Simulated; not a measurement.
AlRh, 2 atoms in the cell. Symmetry: Pm-3m, No. 221, cubic system. The conventional cell has a = 2.977 Å, b = 2.977 Å, c = 2.977 Å, α = 90.00°, β = 90.00°, γ = 90.00°. Rh (site symmetry m-3m) has 8 Al at 2.58 Å as nearest neighbours. Al (site symmetry m-3m) is surrounded by 8 Rh at 2.58 Å. The cell comes from a database or a generator and needn't be the stable form of this composition.

- Program: an electronic-structure code
- Task: relaxation of cell and atoms
- Functional: PBEsol0
- Potentials or basis: built-in PAW
- Cutoff: 420 eV (not typed: the program's choice for these potentials)
- k mesh: 5 × 5 × 5
- Occupations: fermi-dirac, width 0.05 eV
- Spin: no spin polarisation

Hardware: 1 × NVIDIA H100 80GB HBM3 with 2 threads of AMD EPYC 7R13 Processor (Zen 3), on a shared host.

Question: Estimate the wall time of this run.

Answer: It took 18 s on 1 × NVIDIA H100 80GB HBM3 with 2 threads of AMD EPYC 7R13 Processor (Zen 3), on a shared host, peak memory 1.7 GiB. Counts: scf iterations 96, plane waves 485, k points 10, bands 14, ion steps 5.
